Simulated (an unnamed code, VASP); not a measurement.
Two plane-wave programs on Ta2C

```
CELL_PARAMETERS angstrom
3.08505 0.00000 0.00000
-1.54253 2.67174 0.00000
0.00000 0.00000 4.91320
ATOMIC_POSITIONS crystal
Ta 0.66667 0.33333 0.74799
Ta 0.33333 0.66667 0.25201
C 0.00000 0.00000 0.00000
```

Change from the starting cell: volume scaled by 0.98.

Alike in both runs: task single point; functional PBE; k mesh 10 × 10 × 6; occupations fermi-dirac, width 0.05 eV; no spin polarisation.

|  | VASP | unnamed code |
| --- | --- | --- |
| version | VASP 6.6.1 | unnamed code |
| potentials or method | VASP PAW PBE potentials, release 64 (Ta_pv, C) | unnamed-code PAW |
| plane-wave cutoff (eV) | 520 | 420 |
| valence electrons in the cell | 26 | 30 |

The unnamed code gave:

- gap on the k mesh at the Fermi level (eV): none
- pressure (GPa): 10.1
- largest component of the traceless stress (GPa): 0.42
- rms of the force components (eV/Å): 0.180

Problem. What did VASP give for the same quantities?

Solution. gap on the k mesh at the Fermi level (eV): none; pressure (GPa): 10.6; largest component of the traceless stress (GPa): 0.44; rms of the force components (eV/Å): 0.198.

Atom by atom the forces differ by 0.019 eV/Å (rms over components). A gap of «none» marks a metal or a gap that the smearing closes. The two sets of potentials don't hold the same shells in valence.

The runs have no spin-orbit coupling, so splittings on Ta are missing.

Cost of the runs:

|  | VASP | unnamed code |
| --- | --- | --- |
| wall time | not given | 2 s |
| run on | 1 core | 1 thread |
| processor | Intel Xeon Platinum 8488C (Sapphire Rapids) | Intel Xeon at 2.3 GHz |
| launch command | `mpirun -np 1 vasp_std > vasp.out` | `dft run input.yaml --threads 1 --pin off --max-ram 3584MiB --backend cpu --events-out ev --progress --plain --runs-dir out` |

Each run was timed once on a host shared with other jobs, which can slow it. A run may also have computed things that aren't shown. The unnamed code was a development build.
